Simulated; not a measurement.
# CaS (Oldhamite) (Fm-3m): a series of runs

One crystal, CaS (Oldhamite), is run at these levels: PBEsol, HSE06, PBE0; tasks: single point.

Everything below comes from runs of the program. Logs are shortened: lines on timing, memory, paths and dates and some standing lists are left out, and cuts for length are marked.

### Step 1. The structure

The structure is cubic, space group Fm-3m (No. 225). The conventional cell has a = 5.686 Å, b = 5.686 Å, c = 5.686 Å, α = 90.00°, β = 90.00°, γ = 90.00°. Around Ca (site symmetry m-3m) lie 6 S at 2.84 Å. Around S (site symmetry m-3m) lie 6 Ca at 2.84 Å.

### Step 2. Single point, PBEsol

The input, input.yaml:

```yaml
crystal:
  lattice:
    - [0.0, 2.843, 2.843]
    - [2.843, 0.0, 2.843]
    - [2.843, 2.843, 0.0]
  atoms:
    - { symbol: Ca, position: [0.0, 0.0, 0.0] }
    - { symbol: S, position: [0.5, 0.5, 0.5] }
kpoints:
  mp_grid: { grid: [6, 6, 6] }
scf:
  occupations: { method: fermi_dirac, width: 0.05 }
hamiltonian:
  xc: pbesol
  pseudopotentials: { kind: all_electron, datasets: crystal }
output:
  forces: true
  stress: true
  eigenvalues: true
```

Potentials or basis: all-electron PAW datasets made for the crystal.

On the command line:

```
$ dft run input.yaml --threads 2 --pin off --max-ram 8192MiB --backend cpu --events-out ev --progress --plain --runs-dir out
```

Standard output:

```text
Warning: RAYON_NUM_THREADS=2 ignored (pool sized by the plan → 2); use --threads N
hamiltonian.pseudopotentials.datasets: crystal makes datasets for this crystal and solves the spheres of its atoms anew in each pass: cutoff 240.0 eV, the density's 960.0 eV; for an error of 0.50 meV an atom under PBE, 1.0 meV for the cell; an energy difference from a run of another recipe may be off by several times the error for the cell, under r2SCAN by more, where some 0.1 meV an atom stays at smaller errors; S in spheres of 1.376 Å, 6 of its electrons in bands; Ca in spheres of 1.376 Å, 10 of its electrons in bands
Engine: dft, x86_64-unknown-linux-gnu
Pseudopotentials: kind: all_electron
Pseudopotential: Ca, paw, valence charge 10, recommended cutoff 240 eV (normal), crystal/all_electron/pbesol/scalar/gaussian/Ca, Koelling and Harmon's equation, gaussian nucleus
Pseudopotential: S, paw, valence charge 6, recommended cutoff 240 eV (normal), crystal/all_electron/pbesol/scalar/gaussian/S, Koelling and Harmon's equation, gaussian nucleus
Functional definition: PBEsol
  exchange = pbesol_x
  correlation = pbesol_c
Crystal: 2 atoms, lattice volume = 45.958 Å³
Basis set: ecut = 240 eV, 387 PW (Γ), exchange–correlation on 48×48×48 points (8 copies of the dense FFT grid, shifted against one another)
Bands: 12, of which v1, the nominal top of the filled ones, is band 8 counted from 1 (7 counted from 0)
Symmetry: 48 space group operations
Space group: Fm-3m (ITA 225), of the structure as read, at distance tolerance 3.6e-5 Å
k-points: 16 of 216
Non-local potential: Ca, projectors of the file, l = 0: 2, l = 1: 2, l = 2: 2
Non-local potential: S, projectors of the file, l = 0: 1, l = 1: 1, l = 2: 2
PAW form: soft (Blöchl's): semilocal exchange-correlation on the pseudo side does not see the compensation charge
PAW one-centre angular grid: Ca, 110 points (default); XC on its mesh's 1969 points in the sphere
PAW one-centre angular grid: S, 110 points (default); XC on its mesh's 1989 points in the sphere
Initial density: superposition of atomic densities (neutral atoms: chi_scale 0, normalization atom)
Initial wavefunctions: pseudopotential atomic-orbital guess
Functional: x = pbesol(κ = 0.804, μ = 0.12345679012345678), c = pbesol(β = 0.046)
iter 1 solved again at ethr=5.30e-3 eV; its pass at ethr=1.00e-1 eV (dr2=8.48e-1 eV) is discarded
SCF iter   1: F=—  HF=-29341.457101 eV  |F-HF|=—  |Δ(HF+E_count)|=         —  Δρ=3.03e-2  dr2=8.44e-1  ethr=5.30e-3  ⟨swp⟩=3.1  Hψ=1174  notcnv=1
preconditioner: auto → none  [insulator: Δε(μ)=3.274 eV  Ē_g=16.508 eV  σ=0.050 eV  W_gap=1.00  n_scr=14 (ndim 8)  ℏωp=20.5 eV  f_vac=0.000  D(μ)=0.00/eV (n_scr^D=0)  ε∞_Penn≈2.5]
iter 2 solved again at ethr=5.25e-4 eV; its pass at ethr=5.27e-3 eV (dr2=8.40e-2 eV) is discarded
SCF iter   2: F=—  HF=-29341.289414 eV  |F-HF|=—  |Δ(HF+E_count)|=   1.68e-1  Δρ=1.44e-2  dr2=8.53e-2  ethr=5.25e-4  ⟨swp⟩=3.2  Hψ=1057  notcnv=2  defer=2
SCF iter   3: F=—  HF=-29341.287934 eV  |F-HF|=—  |Δ(HF+E_count)|=   1.48e-3  Δρ=5.20e-3  dr2=1.43e-2  ethr=5.25e-4  ⟨swp⟩=4.6  Hψ=565  notcnv=0
SCF iter   4: F=—  HF=-29341.292219 eV  |F-HF|=—  |Δ(HF+E_count)|=   4.28e-3  Δρ=5.04e-4  dr2=1.21e-4  ethr=8.95e-5  ⟨swp⟩=4.0  Hψ=467  notcnv=0  defer=2
SCF iter   5: F=—  HF=-29341.292785 eV  |F-HF|=—  |Δ(HF+E_count)|=   5.66e-4  Δρ=2.01e-4  dr2=1.07e-5  ethr=7.54e-7  ⟨swp⟩=3.7  Hψ=555  notcnv=0
SCF iter   6: F=—  HF=-29341.292810 eV  |F-HF|=—  |Δ(HF+E_count)|=   2.53e-5  Δρ=7.78e-5  dr2=2.23e-6  ethr=6.71e-8  ⟨swp⟩=2.8  Hψ=339  notcnv=0  defer=1
SCF iter   7: F=—  HF=-29341.292815 eV  |F-HF|=—  |Δ(HF+E_count)|=   5.45e-6  Δρ=1.17e-5  dr2=1.16e-7  ethr=1.39e-8  ⟨swp⟩=3.1  Hψ=387  notcnv=0
SCF iter   8: F=-29341.292815 eV  HF=-29341.292815 eV  |F-HF|=6.80e-9  |Δ(HF+E_count)|=   2.36e-9  Δρ=2.88e-6  dr2=8.29e-9  ethr=7.23e-10  ⟨swp⟩=3.8  Hψ=433  notcnv=0
SCF 1 converged in 8 iterations: F = -29341.292818 eV  dr2 = 8.29e-9
  Residual-converged pass: ⟨swp⟩=4.3  Hψ=551  notcnv=0  max |occ|·‖R‖ = 4.9e-6 eV (tolerance 5.3e-6 eV)  dr2=8.58e-9  dr2_onsite=3.15e-9  max |Δocc| = 5.8e-15
SCF converged after 8 iterations
Free energy (F): -29341.292818 eV
Harris-Foulkes:  -29341.292818 eV  (|F-HF|=6.80e-9)
Internal energy: -29341.292818 eV  (E = F + TS)
E sigma→0 (E₀):  -29341.292818 eV
Past the cutoff: the bands carry plane waves up to 1.75 times it, of which those up to 1.5 times it add -0.000108 eV an atom, each by itself; the spheres take 0.000064 eV an atom off the energy for waves past 1.75 times it
By the cutoff:   a pressure is off by up to 0.005 GPa (1.2 times the spheres' own share and the shells' term, over an atom's volume, and 0.004 GPa: a bound that held against runs at twice the plane waves)
Past the cutoffs: a stress includes 0.0013 GPa for waves and charges beyond them, in addition to the slope of what the spheres take
In the spheres:  the bands' charges fall short by 5.2e-7 e at most (sound up to 1e-3)
Fermi energy:    7.683882 eV
--- Per-component energies (eV) ---
  E_band       = -124.012035
  E_kinetic    = 201.451276
  E_local      = -570.780431  (includes V_loc(G=0)·N_el)
  E_nonlocal   = 28.949173
  E_hartree    = 271.127733
  E_xc         = -110.201567
  E_vxc        = -143.782506  (∫ρ·V_xc dr)
  E_paw        = -29565.277619  (= ΣΔE_a)
  E_vpaw       = -1540.677259  (= ΣTr[D̂ρ^β])
  E_ewald      = -955.134092
  E_smearing   = -0.000000  (= −TS)
  E_closure    = 1358.572710  (closes the sum)
  Σ components = -29341.292818   (vs F -29341.292818, Δ=0.00e0)
  The terms above E_closure are by the made datasets' own strengths, without shells solved beside the bands.
--- Forces (eV/Å), atoms counted from 1 ---
  atom   1  Ca    -0.00000000     0.00000000    -0.00000000
  atom   2  S      0.00000000    -0.00000000    -0.00000000
  max |Σ_I F_I| component: 5.62e-30 eV/Å
--- Stress (GPa, compression-positive) ---
       -1.629168      -0.000000       0.000000
        0.000000      -1.629168      -0.000000
        0.000000       0.000000      -1.629168
  P = ⅓ Tr σ = -1.6292 GPa (-16.292 kbar)
--- Band table (eV; the first three rows and the last of 16) ---
  k-point 0: bands = ["-32.4225", "-13.4823", "-13.4823", "-13.4823", "-4.7692", "6.5699", "6.5699", "6.5699", "10.5725", "10.6557"]
  k-point 1: bands = ["-32.4195", "-13.5277", "-13.4857", "-13.4857", "-4.5779", "5.4921", "6.1933", "6.1933", "10.6424", "11.0529"]
  k-point 2: bands = ["-32.4135", "-13.6160", "-13.4926", "-13.4926", "-4.1626", "4.0161", "5.6222", "5.6222", "10.9860", "12.0039"]
  k-point 15: bands = ["-32.4066", "-13.5923", "-13.5531", "-13.5416", "-4.0378", "4.4583", "5.1254", "5.1565", "10.1456", "12.4239"]
```

Run time: 3.7 s. Hardware: 2 threads of AMD EPYC 7R43 (Zen 3), shared host; peak memory 0.38 GiB.

Results:

| Quantity | Value |
| --- | --- |
| Free energy | -29341.2928 eV |
| Pressure | -1.6 GPa |
| Band gap on the k mesh | 2.23 eV, indirect (least direct gap 3.05 eV) |

Levels at points of the mesh, in eV from the valence-band top:
```
             k point  band 5  band 6  band 7  band 8  band 9  band 10
  (0.00, 0.00, 0.00)  -11.34    0.00    0.00    0.00    4.00     4.09
 (0.00, 0.00, -0.50)  -10.50   -3.17   -1.18   -1.18    5.05     6.03
(0.00, -0.50, -0.50)  -10.70   -2.33   -0.82   -0.82    2.23     5.58
```

A k mesh can miss the band edges.

### Step 3. Single point, HSE06

input.yaml: that of step 2 with these lines changed.

```diff
@@ -13,3 +13,3 @@
 hamiltonian:
-  xc: pbesol
+  xc: hse06
   pseudopotentials: { kind: all_electron, datasets: crystal }
@@ -18,2 +18 @@
   stress: true
-  eigenvalues: true
```

Potentials or basis: all-electron PAW datasets made for the crystal.

On the command line:

```
$ dft run input.yaml --threads 2 --pin off --max-ram 8192MiB --backend cpu --events-out ev --progress --plain --runs-dir out
```

Run time: 82 s. Hardware: 2 threads of AMD EPYC 7R43 (Zen 3), shared host; peak memory 0.76 GiB.

The run converged. Its results:

```yaml
Free_energy: -29382.8762 eV
Pressure: 0.4 GPa
Band_gap_on_the_k_mesh: 3.40 eV, indirect (least direct gap 4.31 eV)
```

Levels at points of the mesh, in eV from the valence-band top:
```csv
k point,band 4,band 5,band 6,band 7,band 8,band 9,band 10
"(0.00, 0.00, 0.00)",-21.68,-12.52,0.00,0.00,0.00,5.21,5.48
"(0.00, 0.00, -0.50)",-21.70,-11.60,-3.40,-1.22,-1.22,6.19,7.67
"(0.00, -0.50, -0.50)",-21.74,-11.80,-2.56,-0.91,-0.91,3.40,7.14
```

A k mesh can miss the band edges.

### Step 4. Single point, PBE0

input.yaml: that of step 3 with these lines changed.

```diff
@@ -13,3 +13,3 @@
 hamiltonian:
-  xc: hse06
+  xc: pbe0
   pseudopotentials: { kind: all_electron, datasets: crystal }
```

On the command line:

```
$ dft run input.yaml --threads 2 --pin off --max-ram 8192MiB --backend cpu --events-out ev --progress --plain --runs-dir out
```

It took 84 s on 2 threads of AMD EPYC 7R43 (Zen 3), shared host; peak memory 0.77 GiB.

Results (log left out):

```
Free energy            : -29383.3192 eV
Pressure               : 0.3 GPa
Band gap on the k mesh : 4.10 eV, indirect (least direct gap 5.03 eV)
```

Levels at points of the mesh, in eV from the valence-band top:
| k point | band 6 | band 7 | band 8 | band 9 | band 10 |
| --- | --- | --- | --- | --- | --- |
| (0.00, 0.00, 0.00) | 0.00 | 0.00 | 0.00 | 5.90 | 6.21 |
| (0.00, 0.00, -0.50) | -3.46 | -1.26 | -1.26 | 6.89 | 8.42 |
| (0.00, -0.50, -0.50) | -2.61 | -0.93 | -0.93 | 4.10 | 7.86 |

### Step 5. The reference run

An earlier run on the cell as given: functional PBEsol; potentials or basis all-electron LAPW, scalar-relativistic; cutoff 167 eV (chosen from the basis error); basis error allowed 0.001 eV/atom; k mesh 8 × 8 × 8; occupations fermi-dirac, width 0.05 eV; no spin polarisation.

* Pressure: -1.6 GPa
* Band gap on the k mesh: 2.23 eV, indirect (least direct gap 3.05 eV)
* Loewdin charges: Ca +1.55; S -1.27 e

### Step 6. The runs side by side

| level | potentials or basis | k mesh | cutoff (eV) | basis error allowed | gap on the mesh (eV) | pressure (GPa) |
| --- | --- | --- | --- | --- | --- | --- |
| PBEsol | all-electron PAW datasets made for the crystal | 6 × 6 × 6 | 240 | - | 2.23 | -1.6 |
| HSE06 | all-electron PAW datasets made for the crystal | 6 × 6 × 6 | 270 | - | 3.40 | 0.4 |
| PBE0 | all-electron PAW datasets made for the crystal | 6 × 6 × 6 | 270 | - | 4.10 | 0.3 |
| PBEsol | all-electron LAPW, scalar-relativistic | 8 × 8 × 8 | 167 | 0.001 eV/atom | 2.23 | -1.6 |

Alike in all rows: task single point; no spin polarisation; cell as given; smearing fermi-dirac 0.05 eV.

Compare energies only between runs with the same functional and basis.
